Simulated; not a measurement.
Calculated with an electronic-structure code: Ba2BiSbO6, settings compared

Run with:

```bash
dft run input.yaml --threads 1 --pin off --max-ram 2560MiB --backend cpu --events-out ev --progress --plain --runs-dir out
```

input.yaml:

```yaml
crystal:
  lattice:
    - [-4.286067, 4.286087, 0.0]
    - [4.286067, 0.0, 4.286087]
    - [4.286067, 4.286087, 0.0]
  atoms:
    - { symbol: Ba, position: [0.25, 0.5, 0.25] }
    - { symbol: Ba, position: [0.75, 0.5, 0.75] }
    - { symbol: Bi, position: [0.0, 0.0, 0.0] }
    - { symbol: Sb, position: [0.5, 0.0, 0.5] }
    - { symbol: O, position: [0.73129, 0.0, 0.26871] }
    - { symbol: O, position: [0.26871, 0.0, 0.26871] }
    - { symbol: O, position: [0.26871, 0.0, 0.73129] }
    - { symbol: O, position: [0.73129, 0.0, 0.73129] }
    - { symbol: O, position: [0.26871, 0.53742, 0.73129] }
    - { symbol: O, position: [0.73129, 0.46258, 0.26871] }
  symmetry: { tolerance: 0.0003 }
kpoints:
  mp_grid: { grid: [4, 4, 4], shift: [0, 0, 0] }
magnetization:
  spin_polarized: false
scf:
  occupations: { method: fermi_dirac }
hamiltonian:
  pseudopotentials: { kind: paw }
  xc: pbe
basis:
  ecutwfc: 420
output:
  forces: true
  stress: true
  eigenvalues: true
  write_density: true
  write_potential: true
  elf: true
  volumetric_format: npy
```

Origin of the cell: a database entry, scaled a little.

The smearing width isn't typed, so it takes its default of 0.1 eV.

Output of this run (shortened):

```
SCF iter   1: F=—  HF=-34189.806053 eV  Δρ=7.41e-4  dr2=2.42e-4  defer=1
SCF iter   2: F=—  HF=-34189.806027 eV  Δρ=4.16e-4  dr2=1.09e-4  defer=1
SCF iter   3: F=—  HF=-34189.806349 eV  Δρ=1.99e-4  dr2=2.09e-5  defer=1
SCF iter   4: F=—  HF=-34189.806555 eV  Δρ=6.78e-5  dr2=6.22e-6  defer=1
SCF iter   5: F=—  HF=-34189.806558 eV  Δρ=2.74e-5  dr2=8.08e-7  defer=1
SCF iter   6: F=-34189.806558 eV  HF=-34189.806558 eV  Δρ=3.93e-6  dr2=2.84e-8
SCF 1 converged in 6 iterations: F = -34189.806558 eV  dr2 = 2.84e-8
SCF converged after 6 iterations
Free energy (F): -34189.806558 eV
Harris-Foulkes:  -34189.806558 eV  (|F-HF|=7.92e-9)
Internal energy: -34189.806534 eV  (E = F + TS)
E sigma→0 (E₀):  -34189.806546 eV
Entropy (-TS):   -0.000024 eV (-0.002 meV/atom)
Fermi energy:    11.418221 eV
--- Per-component energies (eV) ---
  E_band       = -200.821746
  E_kinetic    = 1905.363907
  E_local      = -5802.257230  (includes V_loc(G=0)·N_el)
  E_nonlocal   = 1338.966117
  E_hartree    = 2262.478252
  E_xc         = -1075.829995
  E_vxc        = -1086.252810  (∫ρ·V_xc dr)
  E_paw        = -26647.138167  (= ΣΔE_a)
  E_vpaw       = -1081.612207  (= ΣTr[D̂ρ^β])
  E_aug_tail   = 0.014149  (compensation charges beyond the density's cutoff)
  E_ewald      = -6171.403566
  E_smearing   = -0.000024  (= −TS)
  Σ components = -34189.806558   (vs F -34189.806558, Δ=0.00e0)
--- Forces (eV/Å), atoms counted from 1 ---
  atom   1  Ba     0.000000     0.000000     0.000000
  atom   2  Ba     0.000000     0.000000     0.000000
  atom   3  Bi     0.000000     0.000000     0.000000
[… 2 lines left out …]
  atom   6  O     -0.000000    -0.566150    -0.000000
  atom   7  O      0.566150    -0.000000    -0.000000
  atom   8  O      0.000000     0.566150    -0.000000
  atom   9  O      0.000000    -0.000000    -0.566150
  atom  10  O     -0.000000     0.000000     0.566150
  max |Σ_I F_I| component: 3.33e-16 eV/Å
--- Stress (GPa, compression-positive) ---
        4.435789      -0.000000       0.000000
       -0.000000       4.435789       0.000000
        0.000000      -0.000000       4.435789
  P = ⅓ Tr σ = 4.4358 GPa (44.358 kbar)
```

The same input was run again with these changes:

1. `scf.occupations.width` default → 0.005; `scf.mixing.algorithm` default → msr1; `scf.mixing.beta` default → 0.7
2. `scf.eigensolver.kind` default → davidson; `accuracy` default → high
3. `scf.lower_state_search` default → standard; `kpoints.mp_grid.grid` [4, 4, 4] → [2, 2, 2]
4. `scf.convergence.dr2_threshold` default → 1.0e-06

```tsv
run	end	SCF iterations	P (GPa)	max force component (eV/Å)	moment (μB)	ΔE(σ→0) (meV/atom)
base	converged	6	4.44	0.566	–	0
1	converged	6	4.44	0.566	–	0.00
2	converged	9	4.44	0.566	–	0.00
3	converged	6	4.69	0.437	–	33.05
4	converged	6	4.44	0.566	–	0.00
```

Energies are compared only where functional, datasets, charge and starting cell are the same.

Not properties of the system: run 3 (too coarse or loose: `kpoints.mp_grid.grid` = [2, 2, 2]).

Caveats of the base run: no spin-orbit coupling, though heavy elements are present.

Run 4: the SCF threshold is loose for forces.

The base run ran for 6.6 s on 1 thread of Intel(R) Xeon(R) Platinum 8488C (Sapphire Rapids), with other jobs on the host, peak memory 0.49 GiB, from the program's own first density.
